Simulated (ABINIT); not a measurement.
# HgTe (Fm-3m) in ABINIT: a series of runs

The runs below take HgTe through equation of state, with BLYP, AM05.

Everything below comes from runs of ABINIT 10.8.3 (patched build). Logs are shortened: lines on timing, memory, paths and dates and some standing lists are left out, and cuts for length are marked. The log counts tension as positive stress, the text compression.

### 1 The crystal as given

Symmetry: Fm-3m, No. 225, cubic system. The conventional cell has a = 6.360 Å, b = 6.360 Å, c = 6.360 Å, α = 90.00°, β = 90.00°, γ = 90.00°. Hg (site symmetry m-3m) is surrounded by 6 Te at 3.18 Å. Te (site symmetry m-3m) is surrounded by 6 Hg at 3.18 Å.

Measurements of this composition are mostly on another form, of space group No. 216.

### 2 Equation of state, BLYP

Contents of run.abi:

```
ndtset 7
getwfk -1
scalecart1 3*0.9795861087
scalecart2 3*0.9864848297
scalecart3 3*0.9932883884
scalecart4 3*1.0000000000
scalecart5 3*1.0066227096
scalecart6 3*1.0131594038
scalecart7 3*1.0196128224

pp_dirpath "./"
pseudos "Hg.GGA_PBE-JTH.xml, Te.GGA_PBE-JTH.xml"

acell 3*1.0 Angstrom
rprim
     0.0000000000     3.1800000000     3.1800000000
     3.1800000000     0.0000000000     3.1800000000
     3.1800000000     3.1800000000     0.0000000000
ntypat 2
znucl 80 52
natom 2
typat 1 2
xred
     0.0000000000     0.0000000000     0.0000000000
     0.5000000000     0.5000000000     0.5000000000

ecut 23.0
pawecutdg 45.0
pawxcdev 0

kptopt 1
ngkpt 7 7 7
nshiftk 1
shiftk 0.0 0.0 0.0

ixc -106131

nband 13
occopt 3
tsmear 0.05 eV

nstep 100
tolvrs 1.0e-9

iomode 3
prtwf 1
prtden 0
prteig 0
prtebands 0
enunit 1
```

Potentials or basis: JTH PAW PBE v2.0.

Launch:

```sh
abinit run.abi > log 2>&1
```

run.abo:

```text
.Version 10.8.3 of ABINIT
 DATASET    1 : space group Fm -3 m (#225); Bravais cF (face-center cubic)
================================================================================
 Values of the parameters that define the memory need for DATASET  1.
     intxc =       0    ionmov =       0      iscf =      17    lmnmax =      18
     lnmax =       6     mgfft =      36  mpssoang =       3    mqgrid =    3001
     natom =       2  nloc_mem =       2    nspden =       1   nspinor =       1
    nsppol =       1      nsym =      48    n1xccc =       1    ntypat =       2
    occopt =       3   xclevel =       2
       mpw =        2168          nfft =       46656          nkpt =          20
 PAW method is used; the additional fine FFT grid is defined by:
   mgfftf=        54    nfftf =    157464
================================================================================
================================================================================
[... 71 lines left out ...]
 DATASET    7 : space group Fm -3 m (#225); Bravais cF (face-center cubic)
================================================================================
 Values of the parameters that define the memory need for DATASET  7.
     intxc =       0    ionmov =       0      iscf =      17    lmnmax =      18
     lnmax =       6     mgfft =      40  mpssoang =       3    mqgrid =    3001
     natom =       2  nloc_mem =       2    nspden =       1   nspinor =       1
    nsppol =       1      nsym =      48    n1xccc =       1    ntypat =       2
    occopt =       3   xclevel =       2
       mpw =        2445          nfft =       64000          nkpt =          20
 PAW method is used; the additional fine FFT grid is defined by:
   mgfftf=        54    nfftf =    157464
================================================================================
================================================================================

--------------------------------------------------------------------------------
------------- Echo of variables that govern the present computation ------------
--------------------------------------------------------------------------------
 -outvars: echo values of preprocessed input variables --------
            acell      1.8897261259E+00  1.8897261259E+00  1.8897261259E+00 Bohr
              amu      2.00590000E+02  1.27600000E+02
             ecut      2.30000000E+01 Hartree
           enunit           1
           getwfk          -1
              ixc     -106131
           jdtset        1    2    3    4    5    6    7
         kptrlatt        7    0    0      0    7    0      0    0    7
          kptrlen1     5.82749142E+01
          kptrlen2     5.86853145E+01
          kptrlen3     5.90900536E+01
          kptrlen4     5.94893228E+01
          kptrlen5     5.98833033E+01
          kptrlen6     6.02721668E+01
          kptrlen7     6.06560763E+01
            natom           2
            nband          13
           ndtset           7
            ngfft1         36      36      36
            ngfft2         40      40      40
            ngfft3         40      40      40
            ngfft4         40      40      40
            ngfft5         40      40      40
            ngfft6         40      40      40
            ngfft7         40      40      40
          ngfftdg          54      54      54
             nkpt          20
            nstep         100
             nsym          48
           ntypat           2
           occopt           3
        pawecutdg      4.50000000E+01 Hartree
         pawxcdev           0
           prtden           0
        prtebands           0
           prteig           0
            rprim1     0.0000000000E+00  3.1150838257E+00  3.1150838257E+00
                       3.1150838257E+00  0.0000000000E+00  3.1150838257E+00
                       3.1150838257E+00  3.1150838257E+00  0.0000000000E+00
            rprim2     0.0000000000E+00  3.1370217584E+00  3.1370217584E+00
                       3.1370217584E+00  0.0000000000E+00  3.1370217584E+00
                       3.1370217584E+00  3.1370217584E+00  0.0000000000E+00
            rprim3     0.0000000000E+00  3.1586570751E+00  3.1586570751E+00
                       3.1586570751E+00  0.0000000000E+00  3.1586570751E+00
                       3.1586570751E+00  3.1586570751E+00  0.0000000000E+00
            rprim4     0.0000000000E+00  3.1800000000E+00  3.1800000000E+00
                       3.1800000000E+00  0.0000000000E+00  3.1800000000E+00
                       3.1800000000E+00  3.1800000000E+00  0.0000000000E+00
            rprim5     0.0000000000E+00  3.2010602165E+00  3.2010602165E+00
                       3.2010602165E+00  0.0000000000E+00  3.2010602165E+00
                       3.2010602165E+00  3.2010602165E+00  0.0000000000E+00
            rprim6     0.0000000000E+00  3.2218469041E+00  3.2218469041E+00
                       3.2218469041E+00  0.0000000000E+00  3.2218469041E+00
                       3.2218469041E+00  3.2218469041E+00  0.0000000000E+00
            rprim7     0.0000000000E+00  3.2423687752E+00  3.2423687752E+00
                       3.2423687752E+00  0.0000000000E+00  3.2423687752E+00
                       3.2423687752E+00  3.2423687752E+00  0.0000000000E+00
          spgroup         225
           tolvrs      1.00000000E-09
           tsmear      1.83746611E-03 Hartree
            typat      1  2
           useylm           1
           xangst1     0.0000000000E+00  0.0000000000E+00  0.0000000000E+00
                       3.1150838257E+00  3.1150838257E+00  3.1150838257E+00
           xangst2     0.0000000000E+00  0.0000000000E+00  0.0000000000E+00
                       3.1370217584E+00  3.1370217584E+00  3.1370217584E+00
           xangst3     0.0000000000E+00  0.0000000000E+00  0.0000000000E+00
                       3.1586570751E+00  3.1586570751E+00  3.1586570751E+00
           xangst4     0.0000000000E+00  0.0000000000E+00  0.0000000000E+00
                       3.1800000000E+00  3.1800000000E+00  3.1800000000E+00
           xangst5     0.0000000000E+00  0.0000000000E+00  0.0000000000E+00
                       3.2010602165E+00  3.2010602165E+00  3.2010602165E+00
           xangst6     0.0000000000E+00  0.0000000000E+00  0.0000000000E+00
                       3.2218469041E+00  3.2218469041E+00  3.2218469041E+00
           xangst7     0.0000000000E+00  0.0000000000E+00  0.0000000000E+00
                       3.2423687752E+00  3.2423687752E+00  3.2423687752E+00
            xcart1     0.0000000000E+00  0.0000000000E+00  0.0000000000E+00
                       5.8866552898E+00  5.8866552898E+00  5.8866552898E+00
            xcart2     0.0000000000E+00  0.0000000000E+00  0.0000000000E+00
                       5.9281119745E+00  5.9281119745E+00  5.9281119745E+00
            xcart3     0.0000000000E+00  0.0000000000E+00  0.0000000000E+00
                       5.9689967976E+00  5.9689967976E+00  5.9689967976E+00
            xcart4     0.0000000000E+00  0.0000000000E+00  0.0000000000E+00
                       6.0093290804E+00  6.0093290804E+00  6.0093290804E+00
            xcart5     0.0000000000E+00  0.0000000000E+00  0.0000000000E+00
                       6.0491271218E+00  6.0491271218E+00  6.0491271218E+00
            xcart6     0.0000000000E+00  0.0000000000E+00  0.0000000000E+00
                       6.0884082683E+00  6.0884082683E+00  6.0884082683E+00
            xcart7     0.0000000000E+00  0.0000000000E+00  0.0000000000E+00
                       6.1271889844E+00  6.1271889844E+00  6.1271889844E+00
             xred      0.0000000000E+00  0.0000000000E+00  0.0000000000E+00
                       5.0000000000E-01  5.0000000000E-01  5.0000000000E-01
            znucl       80.00000   52.00000

================================================================================

 chkinp: Checking input parameters for consistency, jdtset=   1.

 chkinp: Checking input parameters for consistency, jdtset=   2.
[... 36 lines left out ...]
 getcut: wavevector=  0.0000  0.0000  0.0000  ngfft=  54  54  54
         ecut(hartree)=     45.000   => boxcut(ratio)=   2.14876

--- Pseudopotential description ------------------------------------------------
- pspini: atom type   1  psp file is ./Hg.GGA_PBE-JTH.xml
 Pseudopotential format is: paw10
 basis_size (lnmax)=  6 (lmn_size= 18), orbitals=   0   0   1   1   2   2
 Spheres core radius: rc_sph= 2.40020299
 Shapefunction is SIN type: shapef(r)=[sin(pi*r/rshp)/(pi*r/rshp)]**2
 Radius for shape functions =  2.25617906
 Compensation charge density is not taken into account in XC energy/potential

- pspini: atom type   2  psp file is ./Te.GGA_PBE-JTH.xml
 Pseudopotential format is: paw10
 basis_size (lnmax)=  4 (lmn_size=  8), orbitals=   0   0   1   1
 Spheres core radius: rc_sph= 2.31107438
 Shapefunction is SIN type: shapef(r)=[sin(pi*r/rshp)/(pi*r/rshp)]**2
 Radius for shape functions =  2.10488624
 Compensation charge density is not taken into account in XC energy/potential

   2.75286751E+03                                ecore*ucvol(ha*bohr**3)
--------------------------------------------------------------------------------

[... 174 lines left out ...]
 getcut: wavevector=  0.0000  0.0000  0.0000  ngfft=  40  40  40
         ecut(hartree)=     23.000   => boxcut(ratio)=   2.21004

 getcut : COMMENT -
  Note that boxcut > 2.2 ; recall that boxcut=Gcut(box)/Gcut(sphere) = 2
  is sufficient for exact treatment of convolution.
  Such a large boxcut is a waste : you could raise ecut
  e.g. ecut=   28.084516 Hartrees makes boxcut=2

 Fine grid specifications (used for densities):

 getcut: wavevector=  0.0000  0.0000  0.0000  ngfft=  54  54  54
         ecut(hartree)=     45.000   => boxcut(ratio)=   2.13373
--------------------------------------------------------------------------------
[... 1038 lines left out ...]
-Cartesian components of stress tensor (GPa)         [Pressure= -1.7630E+00 GPa]
- sigma(1 1)=  1.76298178E+00  sigma(3 2)=  0.00000000E+00
- sigma(2 2)=  1.76298178E+00  sigma(3 1)=  0.00000000E+00
- sigma(3 3)=  1.76298178E+00  sigma(2 1)=  0.00000000E+00

== END DATASET(S) ==============================================================
================================================================================

 -outvars: echo values of variables after computation  --------
            acell      1.8897261259E+00  1.8897261259E+00  1.8897261259E+00 Bohr
           etotal1    -5.0433716409E+01
           etotal2    -5.0434238447E+01
           etotal3    -5.0434510148E+01
           etotal4    -5.0434565016E+01
           etotal5    -5.0434430635E+01
           etotal6    -5.0434131307E+01
           etotal7    -5.0433686561E+01
            fcart1    -0.0000000000E+00 -0.0000000000E+00 -0.0000000000E+00
                      -0.0000000000E+00 -0.0000000000E+00 -0.0000000000E+00
            fcart2    -0.0000000000E+00 -0.0000000000E+00 -0.0000000000E+00
                      -0.0000000000E+00 -0.0000000000E+00 -0.0000000000E+00
            fcart3    -0.0000000000E+00 -0.0000000000E+00 -0.0000000000E+00
                      -0.0000000000E+00 -0.0000000000E+00 -0.0000000000E+00
            fcart4    -0.0000000000E+00 -0.0000000000E+00 -0.0000000000E+00
                      -0.0000000000E+00 -0.0000000000E+00 -0.0000000000E+00
            fcart5    -0.0000000000E+00 -0.0000000000E+00 -0.0000000000E+00
                      -0.0000000000E+00 -0.0000000000E+00 -0.0000000000E+00
[... 38 lines left out ...]
                       0.0000000000E+00  0.0000000000E+00  0.0000000000E+00
           xangst1     0.0000000000E+00  0.0000000000E+00  0.0000000000E+00
                       3.1150838257E+00  3.1150838257E+00  3.1150838257E+00
           xangst2     0.0000000000E+00  0.0000000000E+00  0.0000000000E+00
                       3.1370217584E+00  3.1370217584E+00  3.1370217584E+00
           xangst3     0.0000000000E+00  0.0000000000E+00  0.0000000000E+00
                       3.1586570751E+00  3.1586570751E+00  3.1586570751E+00
           xangst4     0.0000000000E+00  0.0000000000E+00  0.0000000000E+00
                       3.1800000000E+00  3.1800000000E+00  3.1800000000E+00
           xangst5     0.0000000000E+00  0.0000000000E+00  0.0000000000E+00
                       3.2010602165E+00  3.2010602165E+00  3.2010602165E+00
           xangst6     0.0000000000E+00  0.0000000000E+00  0.0000000000E+00
                       3.2218469041E+00  3.2218469041E+00  3.2218469041E+00
           xangst7     0.0000000000E+00  0.0000000000E+00  0.0000000000E+00
                       3.2423687752E+00  3.2423687752E+00  3.2423687752E+00
             xred      0.0000000000E+00  0.0000000000E+00  0.0000000000E+00
                       5.0000000000E-01  5.0000000000E-01  5.0000000000E-01
 Calculation completed.
```

Wall time 2.8 min (1 thread of Arm Neoverse V2, shared host); peak memory 0.18 GiB.

What came out:

```
Equilibrium volume                      : 32.01 Å³/atom
Bulk modulus                            : 33 GPa
Pressure derivative of the bulk modulus : 5.8
```

Energy against volume, from the lowest point:
| volume (Å³/atom) | energy (meV/atom) |
| --- | --- |
| 30.228 | 11.55 |
| 30.871 | 4.44 |
| 31.514 | 0.75 |
| 32.157 | 0.00 |
| 32.801 | 1.83 |
| 33.444 | 5.90 |
| 34.087 | 11.95 |

Caveat: pressures at fixed basis lie under the slope of the energies; the PAW data sets were made with another functional, which shifts forces and pressure a little. Spin-orbit coupling is left out, which matters for the levels of Hg, Te.

### 3 Equation of state, AM05

Edit run.abi of step 2 so:

```diff
@@ -35,3 +35,3 @@
 
-ixc -106131
+ixc -120135
```

Potentials or basis: JTH PAW PBE v2.0.

Launch:

```sh
abinit run.abi > log 2>&1
```

It took 3 min on 1 thread of Arm Neoverse V2, shared host; peak memory 0.18 GiB.

Results (log left out):

```yaml
Equilibrium_volume: "27.30 Å³/atom (rough: see the caveat)"
Bulk_modulus: 57 GPa (rough)
```

Energy against volume, from the lowest point:
```csv
volume (Å³/atom),energy (meV/atom)
30.228,0.00
30.871,18.64
31.514,39.46
32.157,62.06
32.801,86.14
33.444,111.44
34.087,137.75
```

Caveat: pressures at fixed basis lie under the slope of the energies; the minimum lies near or beyond the end of the volumes run; the PAW data sets were made with another functional, which shifts forces and pressure a little.
